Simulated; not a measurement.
# Ti2Ag (I4/mmm): reference runs

Aim: a first look at Ti2Ag with PBE, on the cell as given and on a disturbed one, then over a range of volumes.

Program: an electronic-structure code. These are calculated values, not measurements. Logs are shortened: lines on timing, memory, paths and dates and some standing lists are left out, and cuts for length are marked.

### 1 Starting point

The structure is tetragonal, space group I4/mmm (No. 139). The conventional cell has a = 2.945 Å, b = 2.945 Å, c = 11.824 Å, α = 90.00°, β = 90.00°, γ = 90.00°. Ag (site symmetry 4/mmm) is surrounded by 8 Ti at 2.91 Å and 4 Ag at 2.95 Å. Around Ti (site symmetry 4mm) lie 8 Ti at 2.79 to 2.95 Å and 4 Ag at 2.91 Å.

The cell comes from a database or a generator and needn't be the stable form of this composition.

### 2 Single point, PBE

input.yaml

```yaml
crystal:
  lattice:
    - [-1.47266412, 1.47266412, 5.91195787]
    - [1.47266412, -1.47266412, 5.91195787]
    - [1.47266412, 1.47266412, -5.91195787]
  atoms:
    - { symbol: Ag, position: [0.0, 0.0, 0.0] }
    - { symbol: Ti, position: [0.67151062, 0.67151062, 0.0] }
    - { symbol: Ti, position: [0.32848938, 0.32848938, 0.0] }
hamiltonian:
  xc: pbe
  pseudopotentials: { kind: paw }
kpoints:
  mp_grid: { grid: [13, 13, 13] }
scf:
  occupations: { method: fermi_dirac, width: 0.05 }
output:
  forces: true
  stress: true
  eigenvalues: true
```

Potentials or basis: built-in PAW.

Launch:

```console
> dft run input.yaml --threads 2 --pin off --max-ram 5120MiB --backend cpu --events-out ev --progress --plain --runs-dir out
```

What it wrote:

```text
Warning: RAYON_NUM_THREADS=2 ignored (pool sized by the plan → 2); use --threads N
basis.fft_grid_basis auto: the FFT boxes are laid along the combinations [[1, 0, 1], [0, 1, 1], [0, 0, 1]] of the cell's own vectors, 2.945, 2.945 and 6.268 Å long. The dense box has 20×20×45 points. Along the cell's own vectors, as sized, it would have 45×45×45, 5.06 times as many. Of the 16 symmetry operations that the crystal satisfies within crystal.symmetry.tolerance (time reversal apart; of a slab, those that keep its plane) the dense box along the cell's own vectors carries 16, and the one as laid loses 12 of those. basis.fft_grid_basis: typed keeps the cell's own vectors: state it where this run's energies or levels are differenced outside the engine with another run's, or held beside a run that keeps those vectors.
Engine: dft, x86_64-unknown-linux-gnu
Pseudopotentials: kind: paw
Pseudopotential: Ag, paw, valence charge 19, recommended cutoff 420 eV (normal), Ag.paw
Pseudopotential: Ti, paw, valence charge 12, recommended cutoff 420 eV (normal), Ti.paw
Functional definition: PBE
  parameter kappa = 0.804
  parameter beta = 0.06672455060314922
  exchange = pbe_x(kappa = kappa, mu = beta*pi^2/3)
  correlation = pbe_c(beta = beta)
Crystal: 3 atoms, lattice volume = 51.286 Å³
Basis set: ecut = 420 eV, 999 PW (Γ), FFT grids on a1+a3, a2+a3, a3, exchange–correlation on 40×40×90 points (8 copies of the dense FFT grid, shifted against one another)
Bands: 26, of which v1, the nominal top of the filled ones, is band 22 counted from 1 (21 counted from 0)
Symmetry: 16 space group operations
Space group: I4/mmm (ITA 139), of the structure as read, at distance tolerance 3.7e-5 Å
k-points: 196 of 2197
Non-local potential: Ag, projectors of the file, l = 0: 3, l = 1: 2, l = 2: 2, l = 3: 1
Non-local potential: Ti, projectors of the file, l = 0: 3, l = 1: 2, l = 2: 3, l = 3: 1
PAW form: soft (Blöchl's): semilocal exchange-correlation on the pseudo side does not see the compensation charge
PAW one-centre angular grid: Ag, 590 points (default); XC on 64 Gauss nodes
PAW one-centre angular grid: Ti, 590 points (default); XC on 64 Gauss nodes
Initial density: superposition of atomic densities (neutral atoms: chi_scale 0, normalization atom), corrected by the library's trained network
Initial wavefunctions: pseudopotential atomic-orbital guess
Functional: x = pbe(κ = 0.804, μ = 0.2195149727645171), c = pbe(β = 0.06672455060314922)
SCF iter   1: F=—  HF=-12590.091064 eV  |F-HF|=—  |Δ(HF+E_count)|=         —  Δρ=4.98e-3  dr2=9.54e-3  ethr=1.77e-3  ⟨swp⟩=3.0  Hψ=16601  notcnv=0
preconditioner: auto → Kerker (q_TF=auto, 2.649 Å⁻¹)  [metal: Δε(μ)=0.007 eV  Ē_g=4.665 eV  σ=0.050 eV  W_gap=0.04  n_scr=12 (ndim 8)  ℏωp=22.6 eV  f_vac=0.000  D(μ)=1.99/eV (n_scr^D=12)]
SCF iter   2: F=—  HF=-12590.092116 eV  |F-HF|=—  |Δ(HF+E_count)|=   1.05e-3  Δρ=3.05e-3  dr2=4.09e-3  ethr=2.22e-5  ⟨swp⟩=1.0  Hψ=6665  notcnv=0
SCF iter   3: F=—  HF=-12590.092303 eV  |F-HF|=—  |Δ(HF+E_count)|=   1.87e-4  Δρ=3.59e-4  dr2=7.34e-5  ethr=9.51e-6  ⟨swp⟩=2.0  Hψ=6138  notcnv=0
SCF iter   4: F=—  HF=-12590.092340 eV  |F-HF|=—  |Δ(HF+E_count)|=   3.64e-5  Δρ=1.18e-4  dr2=6.32e-6  ethr=1.71e-7  ⟨swp⟩=2.0  Hψ=6694  notcnv=0
SCF iter   5: F=—  HF=-12590.092339 eV  |F-HF|=—  |Δ(HF+E_count)|=   1.02e-6  Δρ=3.70e-5  dr2=9.54e-7  ethr=1.47e-8  ⟨swp⟩=2.1  Hψ=8338  notcnv=0
SCF iter   6: F=-12590.092339 eV  HF=-12590.092339 eV  |F-HF|=5.77e-8  |Δ(HF+E_count)|=   5.51e-8  Δρ=9.90e-6  dr2=8.27e-8  ethr=2.33e-10  ⟨swp⟩=2.8  Hψ=18151  notcnv=0
SCF 1 converged in 6 iterations: F = -12590.092339 eV  dr2 = 8.27e-8
SCF converged after 6 iterations
Free energy (F): -12590.092339 eV
Harris-Foulkes:  -12590.092339 eV  (|F-HF|=5.77e-8)
Internal energy: -12590.075389 eV  (E = F + TS)
E sigma→0 (E₀):  -12590.083864 eV
Entropy (-TS):   -0.016949 eV (-5.650 meV/atom)
Fermi energy:    15.042952 eV
--- Per-component energies (eV) ---
  E_band       = -568.606963
  E_kinetic    = 1071.346836
  E_local      = -4089.218550  (includes V_loc(G=0)·N_el)
  E_nonlocal   = 93.556152
  E_hartree    = 1792.847286
  E_xc         = -380.851610
  E_vxc        = -480.210829  (∫ρ·V_xc dr)
  E_paw        = -5994.919875  (= ΣΔE_a)
  E_vpaw       = -749.778747  (= ΣTr[D̂ρ^β])
  E_aug_tail   = 0.000570  (compensation charges beyond the density's cutoff)
  E_ewald      = -5082.836196
  E_smearing   = -0.016949  (= −TS)
  E_closure    = -0.000000  (closes the sum)
  Σ components = -12590.092339   (vs F -12590.092339, Δ=0.00e0)
--- Forces (eV/Å), atoms counted from 1 ---
  atom   1  Ag    -0.00000000     0.00000000     0.00000000
  atom   2  Ti    -0.00000000    -0.00000000     0.04906595
  atom   3  Ti    -0.00000000    -0.00000000    -0.04906595
  max |Σ_I F_I| component: 1.73e-17 eV/Å
--- Stress (GPa, compression-positive) ---
        1.680388       0.000000       0.000000
        0.000000       1.680388      -0.000000
        0.000000      -0.000000       2.227651
  P = ⅓ Tr σ = 1.8628 GPa (18.628 kbar)
--- Band table (eV; the first three rows and the last of 196) ---
  k-point 0: bands = ["-77.5697", "-41.9504", "-41.8259", "-41.0117", "-40.9904", "-40.9904", "-18.3440", "-18.0752", "-18.0752", "-17.9599", "-17.8803", "-17.8803", "7.9205", "8.9673", "9.1940", "10.4563", "10.4563", "10.9779", "11.8811", "13.4365", "13.5224", "15.3514", "15.8059", "16.2084", "16.2084", "17.2395"]
  k-point 1: bands = ["-77.5692", "-41.9430", "-41.8251", "-41.0114", "-40.9939", "-40.9938", "-18.3386", "-18.1073", "-18.0946", "-17.9373", "-17.9033", "-17.8931", "8.1647", "9.0627", "9.2988", "10.3395", "10.3849", "10.8879", "12.1335", "13.5163", "13.5533", "15.4048", "15.5047", "16.1399", "16.6969", "16.7736"]
  k-point 2: bands = ["-77.5679", "-41.9222", "-41.8231", "-41.0106", "-41.0037", "-41.0035", "-18.3271", "-18.1594", "-18.1484", "-17.9623", "-17.9282", "-17.9111", "8.8474", "9.3451", "9.5607", "10.0889", "10.1994", "10.6563", "12.7595", "13.5213", "13.8470", "15.3563", "15.5424", "16.0116", "16.3518", "16.7980"]
  k-point 195: bands = ["-77.5694", "-41.9494", "-41.8224", "-41.0119", "-40.9941", "-40.9901", "-18.3337", "-18.1073", "-18.0705", "-17.9552", "-17.8968", "-17.8818", "8.5624", "9.0076", "9.5984", "9.8693", "10.4623", "10.5515", "10.9325", "13.6187", "13.8982", "15.2424", "15.9432", "15.9895", "16.7808", "17.1111"]
```

It took 4.3 s on 2 threads of Intel Xeon at 2.70GHz, shared host; peak memory 0.5 GiB.

What came out:

| Property | Result |
| --- | --- |
| Free energy | -12590.0923 eV |
| Pressure | 1.9 GPa |
| Largest force | 0.049 eV/Å |
| Band gap on the k mesh | none (metal or under the smearing width) |

Forces in eV/Å, atoms in the order of the input:
```
Ag   0.000  0.000  0.000
Ti   0.000  0.000  0.049
Ti   0.000  0.000 -0.049
```

Stress tensor (GPa, compression positive):
```
1.68 0.00 0.00
0.00 1.68 0.00
0.00 0.00 2.23
```

### 3 Single point, PBE (atoms moved at random, drawn with an rms of 0.05 Å)

input.yaml, as its differences from that of step 2:

```diff
@@ -6,5 +6,5 @@
   atoms:
-    - { symbol: Ag, position: [0.0, 0.0, 0.0] }
-    - { symbol: Ti, position: [0.67151062, 0.67151062, 0.0] }
-    - { symbol: Ti, position: [0.32848938, 0.32848938, 0.0] }
+    - { symbol: Ag, position: [-0.007065, -0.015262, -0.02826] }
+    - { symbol: Ti, position: [0.679315, 0.655971, -0.001916] }
+    - { symbol: Ti, position: [0.331658, 0.319284, -0.00311] }
 hamiltonian:
```

Potentials or basis: built-in PAW.

Launch:

```console
> dft run input.yaml --threads 2 --pin off --max-ram 5120MiB --backend cpu --events-out ev --progress --plain --runs-dir out
```

What it wrote:

```text
Warning: RAYON_NUM_THREADS=2 ignored (pool sized by the plan → 2); use --threads N
basis.fft_grid_basis auto: the FFT boxes are laid along the combinations [[1, 0, 1], [0, 1, 1], [0, 0, 1]] of the cell's own vectors, 2.945, 2.945 and 6.268 Å long. The dense box has 20×20×45 points. Along the cell's own vectors, as sized, it would have 45×45×45, 5.06 times as many. basis.fft_grid_basis: typed keeps the cell's own vectors: state it where this run's energies or levels are differenced outside the engine with another run's, or held beside a run that keeps those vectors.
[... 9 set-up lines as earlier in the session ...]
Crystal: 3 atoms, lattice volume = 51.286 Å³
Basis set: ecut = 420 eV, 999 PW (Γ), FFT grids on a1+a3, a2+a3, a3, exchange–correlation on 40×40×90 points (8 copies of the dense FFT grid, shifted against one another)
Bands: 26, of which v1, the nominal top of the filled ones, is band 22 counted from 1 (21 counted from 0)
Symmetry: 1 space group operations
Space group: P1 (ITA 1), of the structure as read, at distance tolerance 3.7e-5 Å
k-points: 1099 of 2197 (time reversal used)
[... 8 set-up lines as earlier in the session ...]
SCF iter   1: F=—  HF=-12590.073545 eV  |F-HF|=—  |Δ(HF+E_count)|=         —  Δρ=5.04e-3  dr2=1.15e-2  ethr=1.77e-3  ⟨swp⟩=3.0  Hψ=93077  notcnv=0
preconditioner: auto → Kerker (q_TF=auto, 2.649 Å⁻¹)  [metal: Δε(μ)=0.002 eV  Ē_g=4.676 eV  σ=0.050 eV  W_gap=0.01  n_scr=12 (ndim 8)  ℏωp=22.6 eV  f_vac=0.000  D(μ)=1.97/eV (n_scr^D=12)]
SCF iter   2: F=—  HF=-12590.074457 eV  |F-HF|=—  |Δ(HF+E_count)|=   9.13e-4  Δρ=3.06e-3  dr2=4.54e-3  ethr=2.67e-5  ⟨swp⟩=1.0  Hψ=37366  notcnv=0
SCF iter   3: F=—  HF=-12590.074608 eV  |F-HF|=—  |Δ(HF+E_count)|=   1.51e-4  Δρ=4.03e-4  dr2=1.09e-4  ethr=1.05e-5  ⟨swp⟩=2.0  Hψ=33046  notcnv=0
SCF iter   4: F=—  HF=-12590.074591 eV  |F-HF|=—  |Δ(HF+E_count)|=   1.73e-5  Δρ=1.15e-4  dr2=5.90e-6  ethr=2.54e-7  ⟨swp⟩=2.0  Hψ=36641  notcnv=0
SCF iter   5: F=—  HF=-12590.074607 eV  |F-HF|=—  |Δ(HF+E_count)|=   1.57e-5  Δρ=4.03e-5  dr2=9.50e-7  ethr=1.37e-8  ⟨swp⟩=2.2  Hψ=48299  notcnv=0
SCF iter   6: F=-12590.074606 eV  HF=-12590.074606 eV  |F-HF|=5.49e-8  |Δ(HF+E_count)|=   7.07e-8  Δρ=9.98e-6  dr2=8.52e-8  ethr=2.33e-10  ⟨swp⟩=2.5  Hψ=101545  notcnv=0
SCF 1 converged in 6 iterations: F = -12590.074606 eV  dr2 = 8.52e-8
SCF converged after 6 iterations
Free energy (F): -12590.074606 eV
Harris-Foulkes:  -12590.074606 eV  (|F-HF|=5.49e-8)
Internal energy: -12590.057604 eV  (E = F + TS)
E sigma→0 (E₀):  -12590.066105 eV
Entropy (-TS):   -0.017002 eV (-5.667 meV/atom)
Fermi energy:    15.047365 eV
--- Per-component energies (eV) ---
  E_band       = -568.987604
  E_kinetic    = 1071.291047
  E_local      = -4100.063410  (includes V_loc(G=0)·N_el)
  E_nonlocal   = 93.492851
  E_hartree    = 1798.096251
  E_xc         = -380.860422
  E_vxc        = -480.224414  (∫ρ·V_xc dr)
  E_paw        = -5994.857861  (= ΣΔE_a)
  E_vpaw       = -749.677631  (= ΣTr[D̂ρ^β])
  E_aug_tail   = 0.000567  (compensation charges beyond the density's cutoff)
  E_ewald      = -5077.156627
  E_smearing   = -0.017002  (= −TS)
  E_closure    = 0.000000  (closes the sum)
  Σ components = -12590.074606   (vs F -12590.074606, Δ=0.00e0)
--- Forces (eV/Å), atoms counted from 1 ---
  atom   1  Ag     0.07413013     0.17598452    -0.30174355
  atom   2  Ti     0.02370585    -0.18512723     0.34394565
  atom   3  Ti    -0.09783638     0.00914432    -0.04209662
  max |Σ_I F_I| component: 1.05e-4 eV/Å
--- Stress (GPa, compression-positive) ---
        1.822014       0.007222      -0.179587
        0.007222       1.791019       0.004204
       -0.179586       0.004203       2.152867
  P = ⅓ Tr σ = 1.9220 GPa (19.220 kbar)
--- Band table (eV; the first three rows and the last of 1099) ---
  k-point 0: bands = ["-77.5909", "-41.9513", "-41.8312", "-41.0332", "-41.0115", "-41.0103", "-18.3419", "-18.0734", "-18.0734", "-17.9657", "-17.8872", "-17.8863", "7.9111", "8.9411", "9.1730", "10.4299", "10.4312", "10.9538", "11.8853", "13.4681", "13.5235", "15.3264", "15.8584", "16.2224", "16.2277", "17.2600"]
  k-point 1: bands = ["-77.5904", "-41.9441", "-41.8301", "-41.0331", "-41.0150", "-41.0137", "-18.3363", "-18.1056", "-18.0927", "-17.9439", "-17.9099", "-17.8989", "8.1552", "9.0365", "9.2775", "10.3142", "10.3598", "10.8633", "12.1389", "13.5168", "13.5859", "15.3804", "15.5393", "16.1531", "16.7125", "16.7823"]
  k-point 2: bands = ["-77.5890", "-41.9240", "-41.8273", "-41.0331", "-41.0246", "-41.0227", "-18.3240", "-18.1577", "-18.1460", "-17.9686", "-17.9368", "-17.9162", "8.8378", "9.3190", "9.5387", "10.0656", "10.1748", "10.6309", "12.7675", "13.5222", "13.8782", "15.3718", "15.5318", "16.0230", "16.3606", "16.7749"]
  k-point 1098: bands = ["-77.5863", "-41.8741", "-41.8298", "-41.0677", "-41.0298", "-41.0212", "-18.3693", "-18.3624", "-18.0790", "-18.0458", "-17.9749", "-17.9440", "9.3322", "9.5278", "9.8918", "10.0674", "10.2093", "11.7581", "13.2865", "13.8596", "14.2312", "15.1644", "15.4592", "15.9422", "16.0313", "16.2420"]
```

Run time: 40 s. Hardware: 2 threads of Intel Xeon at 2.70GHz, shared host; peak memory 1.3 GiB.

Results:

| Quantity | Value |
| --- | --- |
| Free energy | -12590.0746 eV |
| Pressure | 1.9 GPa |
| Largest force | 0.391 eV/Å |
| Band gap on the k mesh | none (metal or under the smearing width) |

Forces in eV/Å, atoms in the order of the input:
```
Ag   0.074  0.176 -0.302
Ti   0.024 -0.185  0.344
Ti  -0.098  0.009 -0.042
```

Stress tensor (GPa, compression positive):
```
 1.82  0.01 -0.18
 0.01  1.79  0.00
-0.18  0.00  2.15
```

### 4 Single point, PBE, 16.07 Å³/atom (volume scaled by 0.94)

input.yaml

```yaml
crystal:
  lattice:
    - [-1.4426013148, 1.4426013148, 5.7912718048]
    - [1.4426013148, -1.4426013148, 5.7912718048]
    - [1.4426013148, 1.4426013148, -5.7912718048]
  atoms:
    - { symbol: Ag, position: [0.0, 0.0, 0.0] }
    - { symbol: Ti, position: [0.67151062, 0.67151062, 0.0] }
    - { symbol: Ti, position: [0.32848938, 0.32848938, 0.0] }
hamiltonian:
  xc: pbe
  pseudopotentials: { kind: paw }
kpoints:
  mp_grid: { grid: [13, 13, 13] }
scf:
  occupations: { method: fermi_dirac, width: 0.05 }
output:
  forces: true
  stress: true
  eigenvalues: true
```

Launch:

```console
> dft run input.yaml --threads 2 --pin off --max-ram 5120MiB --backend cpu --events-out ev --progress --plain --runs-dir out
```

Wall time 4.3 s (2 threads of Intel Xeon at 2.70GHz, shared host); peak memory 0.5 GiB.

It converged, with:

| Property | Result |
| --- | --- |
| Free energy | -12589.9782 eV |
| Pressure | 10.5 GPa |
| Largest force | 0.074 eV/Å |
| Band gap on the k mesh | none (metal or under the smearing width) |

### 5 Single point, PBE, 16.41 Å³/atom (volume scaled by 0.96)

input.yaml, as its differences from that of step 4:

```diff
@@ -2,5 +2,5 @@
   lattice:
-    - [-1.4426013148, 1.4426013148, 5.7912718048]
-    - [1.4426013148, -1.4426013148, 5.7912718048]
-    - [1.4426013148, 1.4426013148, -5.7912718048]
+    - [-1.4527608137, 1.4527608137, 5.8320567528]
+    - [1.4527608137, -1.4527608137, 5.8320567528]
+    - [1.4527608137, 1.4527608137, -5.8320567528]
   atoms:
@@ -20 +20,5 @@
   eigenvalues: true
+  write_density: true
+  write_potential: true
+  elf: true
+  volumetric_format: npy
```

Launch:

```console
> dft run input.yaml --threads 2 --pin off --max-ram 5120MiB --backend cpu --events-out ev --progress --plain --runs-dir out
```

Wall time 6.7 s (2 threads of Intel Xeon at 2.70GHz, shared host); peak memory 0.52 GiB.

It converged, with:

* Free energy: -12590.0349 eV
* Pressure: 7.3 GPa
* Largest force: 0.033 eV/Å
* Band gap on the k mesh: none (metal or under the smearing width)

### 6 Single point, PBE, 16.75 Å³/atom (volume scaled by 0.98)

input.yaml

```yaml
crystal:
  lattice:
    - [-1.4627801704, 1.4627801704, 5.8722791049]
    - [1.4627801704, -1.4627801704, 5.8722791049]
    - [1.4627801704, 1.4627801704, -5.8722791049]
  atoms:
    - { symbol: Ag, position: [0.0, 0.0, 0.0] }
    - { symbol: Ti, position: [0.67151062, 0.67151062, 0.0] }
    - { symbol: Ti, position: [0.32848938, 0.32848938, 0.0] }
hamiltonian:
  xc: pbe
  pseudopotentials: { kind: paw }
kpoints:
  mp_grid: { grid: [13, 13, 13] }
scf:
  occupations: { method: fermi_dirac, width: 0.05 }
output:
  forces: true
  stress: true
  eigenvalues: true
```

Potentials or basis: built-in PAW.

Launch:

```console
> dft run input.yaml --threads 2 --pin off --max-ram 5120MiB --backend cpu --events-out ev --progress --plain --runs-dir out
```

Run time: 4.3 s. Hardware: 2 threads of Intel Xeon at 2.70GHz, shared host; peak memory 0.5 GiB.

The run converged. Its results:

```
Free energy            : -12590.0723 eV
Pressure               : 4.4 GPa
Largest force          : 0.008 eV/Å
Band gap on the k mesh : none (metal or under the smearing width)
```

### 7 Single point, PBE, 17.10 Å³/atom

input.yaml, as its differences from that of step 6:

```diff
@@ -2,5 +2,5 @@
   lattice:
-    - [-1.4627801704, 1.4627801704, 5.8722791049]
-    - [1.4627801704, -1.4627801704, 5.8722791049]
-    - [1.4627801704, 1.4627801704, -5.8722791049]
+    - [-1.47266412, 1.47266412, 5.91195787]
+    - [1.47266412, -1.47266412, 5.91195787]
+    - [1.47266412, 1.47266412, -5.91195787]
   atoms:
```

Launch:

```console
> dft run input.yaml --threads 2 --pin off --max-ram 5120MiB --backend cpu --events-out ev --progress --plain --runs-dir out
```

It took 4.4 s on 2 threads of Intel Xeon at 2.70GHz, shared host; peak memory 0.51 GiB.

Results (log left out):

* Free energy: -12590.0923 eV
* Pressure: 1.9 GPa
* Largest force: 0.049 eV/Å
* Band gap on the k mesh: none (metal or under the smearing width)

### 8 Single point, PBE, 17.44 Å³/atom (volume scaled by 1.02)

input.yaml, as its differences from that of step 7:

```diff
@@ -2,5 +2,5 @@
   lattice:
-    - [-1.47266412, 1.47266412, 5.91195787]
-    - [1.47266412, -1.47266412, 5.91195787]
-    - [1.47266412, 1.47266412, -5.91195787]
+    - [-1.4824171467, 1.4824171467, 5.9511110499]
+    - [1.4824171467, -1.4824171467, 5.9511110499]
+    - [1.4824171467, 1.4824171467, -5.9511110499]
   atoms:
```

Launch:

```console
> dft run input.yaml --threads 2 --pin off --max-ram 5120MiB --backend cpu --events-out ev --progress --plain --runs-dir out
```

Run time: 4.3 s. Hardware: 2 threads of Intel Xeon at 2.70GHz, shared host; peak memory 0.51 GiB.

The run converged. Its results:

| Item | Value |
| --- | --- |
| Free energy | -12590.0967 eV |
| Pressure | -0.5 GPa |
| Largest force | 0.090 eV/Å |
| Band gap on the k mesh | none (metal or under the smearing width) |

### 9 Single point, PBE, 17.78 Å³/atom (volume scaled by 1.04)

input.yaml, as its differences from that of step 8:

```diff
@@ -2,5 +2,5 @@
   lattice:
-    - [-1.4824171467, 1.4824171467, 5.9511110499]
-    - [1.4824171467, -1.4824171467, 5.9511110499]
-    - [1.4824171467, 1.4824171467, -5.9511110499]
+    - [-1.4920435018, 1.4920435018, 5.989755711]
+    - [1.4920435018, -1.4920435018, 5.989755711]
+    - [1.4920435018, 1.4920435018, -5.989755711]
   atoms:
@@ -20 +20,5 @@
   eigenvalues: true
+  write_density: true
+  write_potential: true
+  elf: true
+  volumetric_format: npy
```

Potentials or basis: built-in PAW.

Launch:

```console
> dft run input.yaml --threads 2 --pin off --max-ram 5120MiB --backend cpu --events-out ev --progress --plain --runs-dir out
```

Wall time 8 s (2 threads of Intel Xeon at 2.70GHz, shared host); peak memory 0.53 GiB.

The run converged. Its results:

| Property | Result |
| --- | --- |
| Free energy | -12590.0870 eV |
| Pressure | -2.5 GPa |
| Largest force | 0.131 eV/Å |
| Band gap on the k mesh | none (metal or under the smearing width) |

(Part 1 of 2 ends here.)
